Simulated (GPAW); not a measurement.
# HgS (F-43m) in GPAW: a series of runs, part 2 of 2

GPAW 26.7.0. The steps go on from the part before.

### 4 Band structure, vdW-DF-cx, spin-orbit coupling, no magnetisation

The input, run.py:

```python
import numpy as np
from ase.dft.bandgap import bandgap
from ase.io import read, write
from gpaw import GPAW, PW
from gpaw.spinorbit import soc_eigenstates

atoms = read('HgS.cif')

calc = GPAW(mode=PW(600),
            xc={'name': 'vdW-DF-cx', 'backend': 'libvdwxc'},
            kpts={'size': (6, 6, 6), 'gamma': True},
            occupations={'name': 'fermi-dirac', 'width': 0.05},
            nbands=18,
            convergence={'density': 1e-05, 'energy': 1e-05},
            maxiter=150,
            txt='gpaw.txt')
atoms.calc = calc
energy = atoms.get_potential_energy()
forces = atoms.get_forces()
calc.write('gs.gpw')
write('result.traj', atoms)
print(f'Energy: {energy:.6f} eV')
print('Forces (eV/A):')
print(forces.round(4))
print('Fermi level:', round(calc.get_fermi_level(), 4), 'eV')
print(f'Gap: {bandgap(calc)[0]:.4f} eV, direct: {bandgap(calc, direct=True)[0]:.4f} eV')

path = atoms.cell.bandpath('GXWKGLUWLK,UX', npoints=80, eps=1e-4)
bs_calc = calc.fixed_density(kpts=path, symmetry='off', nbands=30,
                             convergence={'bands': 'CBM+6.0', 'eigenstates': 1e-6}, txt='bands.txt')
bs = bs_calc.band_structure()
bs.write('bs.json')
print(f'Gap on the path: {bandgap(bs_calc)[0]:.4f} eV')

soc = soc_eigenstates(bs_calc, theta=54.7, phi=45)
np.savetxt('soc_bands.dat', soc.eigenvalues(), fmt='%.4f')
mesh = soc_eigenstates('gs.gpw', theta=54.7, phi=45)
np.savetxt('soc_mesh.dat', mesh.eigenvalues(), fmt='%.4f')
print('Fermi level with spin-orbit coupling:', round(mesh.fermi_level, 4), 'eV')
```

The input, HgS.cif:

```cif
data_HgS
_cell_length_a 4.13777675
_cell_length_b 4.13777675
_cell_length_c 4.13777675
_cell_angle_alpha 60.00000000
_cell_angle_beta 60.00000000
_cell_angle_gamma 60.00000000
_space_group_name_H-M_alt 'P1'
_space_group_name_Hall 'P 1'
_space_group_IT_number 1
loop_
_space_group_symop_operation_xyz
'x,y,z'
loop_
_atom_site_label
_atom_site_type_symbol
_atom_site_symmetry_multiplicity
_atom_site_Wyckoff_symbol
_atom_site_fract_x
_atom_site_fract_y
_atom_site_fract_z
_atom_site_occupancy
Hg1 Hg 1 a 0.0000000000 0.0000000000 0.0000000000 1
S1 S 1 a 0.7500000000 0.7500000000 0.7500000000 1
```

Potentials or basis: GPAW PAW data sets (gpaw-data 1.2.1), pw.

On the command line:

```
> OMP_NUM_THREADS=1 python run.py
```

gpaw.txt:

```text
__  _  _
 | _ |_)|_||  |
 |__||  | ||/\| - 26.7.0

Input parameters:
  mode=PW(ecut=600.0),
  convergence={'density': 1e-05, 'energy': 1e-05},
  kpts=MonkhorstPack(size=(6, 6, 6), gamma=True),
  maxiter=150,
  nbands=18,
  occupations=Occupations(name='fermi-dirac', width=0.05),
  xc=XC(name='vdW-DF-cx', backend='libvdwxc')

Diagonalizing LCAO Hamiltonian
Converting LCAO to pw mode

                         S

       Hg

Atoms  # Å, Bohr magnetons
|   | symbol |        x |        y |        z |    initial magnetic moments |
|---|--------|----------|----------|----------|-----------------------------|
| 0 |     Hg | 0.000000 | 0.000000 | 0.000000 | ( 0.0000,  0.0000,  0.0000) |
| 1 |      S | 6.206665 | 3.583420 | 2.533860 | ( 0.0000,  0.0000,  0.0000) |

Unit cell  # Å
| periodic |        x |        y |        z |  lengths |    angles |
|----------|----------|----------|----------|----------|-----------|
|      yes | 4.137777 | 0.000000 | 0.000000 | 4.137777 | 60.000000 |
|      yes | 2.068888 | 3.583420 | 0.000000 | 4.137777 | 60.000000 |
|      yes | 2.068888 | 1.194473 | 3.378481 | 4.137777 | 60.000000 |

Number of symmetries: 24
Symmetry operations  # r_c * U_cc + t_c -> r_c
|    | kind |            matrix            |
|----|------|------------------------------|
|  0 |  E   |  1, 0, 0,  0, 1, 0,  0, 0, 1 |
|  1 |  σ   |  1, 0, 0,  0, 0, 1,  0, 1, 0 |
|  2 |  σ   |  1, 0,-1,  0, 1,-1,  0, 0,-1 |
|  3 |  C3  |  1, 0,-1,  0, 0,-1,  0, 1,-1 |
|  4 |  C3  |  1,-1, 0,  0,-1, 1,  0,-1, 0 |
|  5 |  σ   |  1,-1, 0,  0,-1, 0,  0,-1, 1 |
|  6 |  σ   |  0, 1, 0,  1, 0, 0,  0, 0, 1 |
|  7 |  C3  |  0, 1, 0,  0, 0, 1,  1, 0, 0 |
|  8 |  C2  |  0, 1,-1,  1, 0,-1,  0, 0,-1 |
|  9 |  S4  |  0, 1,-1,  0, 0,-1,  1, 0,-1 |
| 10 |  C3  |  0, 0, 1,  1, 0, 0,  0, 1, 0 |
| 11 |  σ   |  0, 0, 1,  0, 1, 0,  1, 0, 0 |
| 12 |  S4  |  0, 0,-1,  1, 0,-1,  0, 1,-1 |
| 13 |  C3  |  0, 0,-1,  0, 1,-1,  1, 0,-1 |
| 14 |  S4  |  0,-1, 1,  1,-1, 0,  0,-1, 0 |
| 15 |  C2  |  0,-1, 1,  0,-1, 0,  1,-1, 0 |
| 16 |  C3  |  0,-1, 0,  1,-1, 0,  0,-1, 1 |
| 17 |  S4  |  0,-1, 0,  0,-1, 1,  1,-1, 0 |
| 18 |  S4  | -1, 1, 0, -1, 0, 1, -1, 0, 0 |
| 19 |  C3  | -1, 1, 0, -1, 0, 0, -1, 0, 1 |
| 20 |  C3  | -1, 0, 1, -1, 1, 0, -1, 0, 0 |
| 21 |  S4  | -1, 0, 1, -1, 0, 0, -1, 1, 0 |
| 22 |  σ   | -1, 0, 0, -1, 1, 0, -1, 0, 1 |
| 23 |  C2  | -1, 0, 0, -1, 0, 1, -1, 1, 0 |

BZ-sampling:
  Number of BZ points: 216
  Number of IBZ points: 16

  Monkhorst-Pack size: [6, 6, 6]
  Monkhorst-Pack shift: [0.08333333333333333, 0.08333333333333333, 0.08333333333333333]

K-points  # in reciprocal-cell coordinates
|     |                                coordinates |     weight |
[... 74 lines left out ...]
    |   3s |  2.000 |     -17.254 |    0.974 |
    |   3p |  4.000 |      -7.008 |    0.979 |
    |    s |        |       9.957 |    0.974 |
    |    p |        |      20.203 |    0.979 |
    |    d |        |       0.000 |    0.900 |

    Using partial waves for S as LCAO basis

Reference energy: -544013.398625  # eV

eigensolver:
  PPCG
  Converge bands: occupied
  niter=2

density mixing:
  MSR1-Mixer
  Pratt-step length: 0.05
  Maximum mixing coefficient: 0.75
  Old densities: 10
  SVD Regularization: 0.005
  Good broyden scale: 1.0
  Trust region scale: 1.0
  Backstep threshold: 4.0
  History deletion threshold: 6.0
  Fourier metric: weight=20.0, sigma=0.015

occupation numbers:
  Fermi-Dirac:
    width: 0.0500  # eV

poisson solver:
  ecut: 4800.0  # eV

xc functional:
  name: vdW-DF-cx with libvdwxc
  Mode: serial
  Semilocal: GGA_X_LV_RPW86+LDA_C_PW with 2 nearest neighbor stencil
  Local blocksize: 48 x 48 x 48
  PAW datasets: PBE

convergence criteria:
- Maximum integral of absolute [dens]ity change: 1e-05 electrons / valence electron
- Maximum [total energy] change in last 3 cyles: 1e-05 eV / valence electron
- Maximum integral of absolute [eigenst]ate change: 4e-08 eV^2 / valence electron
maximum number of iterations: 150

SCF iterations
|iter     | |      energy | eigst |  dens |
|---------|-|-------------|-------|-------|
|iter:   1| |  114.052544 | -0.10 |       |
|iter:   2| |  114.125364 | -1.94 | -1.31 |
|iter:   3| |  114.328963 | -1.57 | -1.35 |
|iter:   4| |  114.312898 | -2.56 | -1.91 |
|iter:   5| |  114.307725 | -3.20 | -2.31 |
|iter:   6| |  114.307274 | -4.46 | -3.10 |
|iter:   7| |  114.307203 | -4.98 | -3.58 |
|iter:   8| |  114.307202c| -6.77 | -4.25 |
|iter:   9| |  114.307202c| -7.41c| -4.89 |
|iter:  10| |  114.307202c| -8.13c| -5.84c|

Converged in 10 steps
Energy contributions relative to reference atoms: (reference = -544013.398625)

Energy contributions:
  Kinetic:          37.792776
  Coulomb:         -31.893390
  Zero:             -2.269272
  External:          0.000000
  Xc:              110.677595
  Entropy:          -0.001015
  Spinorbit:         0.000000
  ----------------------------
  Free energy:     114.306694
  Extrapolated:    114.307202

dipole moment: (-24.292965, -14.025550, -9.917561)  # |e|*Ang

Fermi level: 4.359
Eigenvalues  # (at kpt = [0.000, 0.000, 0.000])
| band index |      eig [eV] | occ [0-2] |
|------------|---------------|-----------|
|          0 |       -58.573 |     2.000 |
|        ... |               |           |
|          5 |        -2.906 |     2.000 |
|          6 |        -2.906 |     2.000 |
|          7 |        -2.041 |     2.000 |
|          8 |        -2.041 |     2.000 |
|          9 |         3.962 |     1.999 |
|         10 |         4.321 |     1.363 |
|         11 |         4.321 |     1.363 |
|         12 |         4.321 |     1.363 |
|         13 |        10.310 |     0.000 |
|         14 |        10.310 |     0.000 |
|         15 |        10.310 |     0.000 |
|         16 |        14.326 |     0.000 |
|         17 |        15.734 |     0.000 |

No gap
No difference between direct/indirect transitions

Forces  # eV/Ang
|        x |       y |       z |
|----------|---------|---------|
|  0.00000 | 0.00000 | 0.00000 |  # Hg   0
| -0.00000 | 0.00000 | 0.00000 |  # S    1

# Writing to gs.gpw (mode='')
```

bands.txt:

```text
Diagonalizing LCAO Hamiltonian
Converting LCAO to pw mode
convergence criteria:
- Maximum integral of absolute [eigenst]ate change: 1e-06 eV^2 / valence electron
maximum number of iterations: 150

SCF iterations
|iter     | |      energy | eigst |  dens |
|---------|-|-------------|-------|-------|
[... 85 lines left out ...]
         [0.41666667, 0.41666667, 0.66666667],
         [0.40277778, 0.40277778, 0.69444444],
         [0.38888889, 0.38888889, 0.72222222],
         [0.375     , 0.375     , 0.75      ],
         [0.625     , 0.25      , 0.625     ],
         [0.59375   , 0.1875    , 0.59375   ],
         [0.5625    , 0.125     , 0.5625    ],
         [0.53125   , 0.0625    , 0.53125   ],
         [0.5       , 0.        , 0.5       ]])),
  maxiter=150,
  nbands=30,
  occupations=Occupations(name='fermi-dirac', width=0.05),
  symmetry=Symmetry(point_group=False, time_reversal=False),
  xc=XC(name='vdW-DF-cx', backend='libvdwxc')
```

Results:

```yaml
Free_energy: 114.3067 eV
Band_gap_on_the_k_mesh: 0.12 eV, direct
Band_gap_along_the_path: 0.04 eV, indirect (least direct gap 0.12 eV)
```

Levels at the corners of the path, in eV from the valence-band top:
```
point  band 20  band 21  band 22  band 23  band 24  band 25  band 26  band 27  band 28  band 29
    Γ    -0.43    -0.08    -0.08    -0.08    -0.08     0.04     0.04     4.94     4.94     6.53
    X    -4.78    -2.47    -2.47    -2.28    -2.28     3.24     3.24     3.30     3.30     8.35
    W    -4.92    -3.07    -2.71    -2.54    -2.16     3.86     3.90     5.09     5.22     6.24
    K    -4.88    -3.11    -2.76    -1.97    -1.87     3.33     3.36     4.60     4.61     7.85
    Γ    -0.43    -0.08    -0.08    -0.08    -0.08     0.04     0.04     4.94     4.94     6.53
    L    -5.37    -1.02    -1.02    -1.01    -1.01     1.62     1.62     6.23     6.23     6.92
    U    -4.88    -3.11    -2.76    -1.97    -1.87     3.33     3.36     4.60     4.61     7.85
    W    -4.92    -3.07    -2.71    -2.54    -2.16     3.86     3.90     5.09     5.22     6.24
    L    -5.37    -1.02    -1.02    -1.01    -1.01     1.62     1.62     6.23     6.23     6.92
    K    -4.88    -3.11    -2.76    -1.97    -1.87     3.33     3.36     4.60     4.61     7.85
    U    -4.88    -3.11    -2.76    -1.97    -1.87     3.33     3.36     4.60     4.61     7.85
    X    -4.78    -2.47    -2.47    -2.28    -2.28     3.24     3.24     3.30     3.30     8.35
```

Caveat: spin-orbit coupling was added after a scalar SCF, so levels and gaps hold it while energy, forces, pressure and moments don't; this program's spin-orbit splittings come out too wide for heavy elements; the PAW data sets were made with another functional, which shifts forces and pressure a little; the mesh misses the band edges, which the band path finds closer together.

### 5 Overview

| task | level | potentials or basis | spin | band path | band points | spin axis theta (degrees) | spin axis phi (degrees) | gap on the mesh (eV) |
| --- | --- | --- | --- | --- | --- | --- | --- | --- |
| band structure | AM05 | PAW data sets generated in the run's folder for this functional, pw | SOC, no magnetisation | GXWKGLUWLK,UX | 60 | 90 | 0 | 0.12 |
| equation of state | SOGGA | PAW data sets generated in the run's folder for this functional, pw | off | - | - | - | - | - |
| band structure | vdW-DF-cx | GPAW PAW data sets (gpaw-data 1.2.1), pw | SOC, no magnetisation | GXWKGLUWLK,UX | 80 | 54.7 | 45 | 0.12 |

Alike in all rows: cell as given; k mesh 6 × 6 × 6; cutoff (eV) 600; smearing fermi-dirac 0.05 eV.

Caveats: spin-orbit coupling was added after a scalar SCF, so levels and gaps hold it while energy, forces, pressure and moments don't (some runs); this program's spin-orbit splittings come out too wide for heavy elements (some runs); the PAW data sets were made with another functional, which shifts forces and pressure a little (some runs); the mesh misses the band edges, which the band path finds closer together (some runs).

Total energies depend on the potentials used, so only differences within one code and one set of settings carry meaning.
